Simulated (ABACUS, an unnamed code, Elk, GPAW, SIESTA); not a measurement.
# Fitting the PBE energy curve of MgS

It takes space group Fm-3m (No. 225, cubic). The conventional cell has a = 5.203 Å, b = 5.203 Å, c = 5.203 Å, α = 90.00°, β = 90.00°, γ = 90.00°. S (site symmetry m-3m) has 6 Mg at 2.60 Å as nearest neighbours. Mg (site symmetry m-3m) is surrounded by 6 S at 2.60 Å.

The cell was scaled at fixed shape and fractions and run with SIESTA, files PseudoDojo sr-pbe-0.4.1-standard, DZP (energy shift 0.003 Ry; two zetas on semicore shells); PBE, k mesh 9 × 9 × 9 on the cell of 2 atoms, fermi-dirac occupations of 0.05 eV, no spin polarisation, no spin-orbit coupling. Energies are those that the program minimises, any entropy of the smearing included.

| V (Å³/atom) | energy over the lowest row (meV/atom) |
| --- | --- |
| 16.5529 | 48.87 |
| 16.9051 | 30.65 |
| 17.2573 | 17.12 |
| 17.6095 | ? |
| 17.9617 | 2.21 |
| 18.3139 | 0.00 |
| 18.6661 | 0.93 |

Fit the third-order Birch-Murnaghan form, give V0, B0 and B′, and predict the energy left open.

With y = (V0/V)^(2/3), E = E0 + (9 V0 B0/16) [(y - 1)³ B′ + (y - 1)² (6 - 4y)]. Least squares through the rows shown give V0 = 18.3815 Å³/atom, E0 = -0.03 meV, B0 = 71.34 GPa (1 eV/Å³ = 160.218 GPa) and B′ = 4.40, with a largest miss of 0.03 meV. At V = 17.6095 the form with these constants gives 7.77 meV; the run gave 7.82 meV an atom. Other set-ups at this level, from all their volumes (Å³/atom, GPa): ABACUS, PseudoDojo NC SR 0.4.1 PBE standard, plane waves: V0 17.897, B0 73.88; the unnamed code, unnamed-code PAW (earlier soft set): V0 17.879, B0 73.92; Elk, all-electron APW+lo, large basis: V0 17.879, B0 73.93; GPAW, GPAW PAW data sets (gpaw-data 1.2.1): V0 17.864, B0 74.21. Measured volume: 17.6 Å³/atom at 294.15 K (a printed reference work), so the fit lies +4.4 % from it. The runs are for a static lattice.

Wall time of the runs with 2 atoms in the input: PBE equation of state in the unnamed code, 5.4 s on one thread. The times give a sense of scale. The hosts were shared, so the times are rough. The unnamed code was a development build.
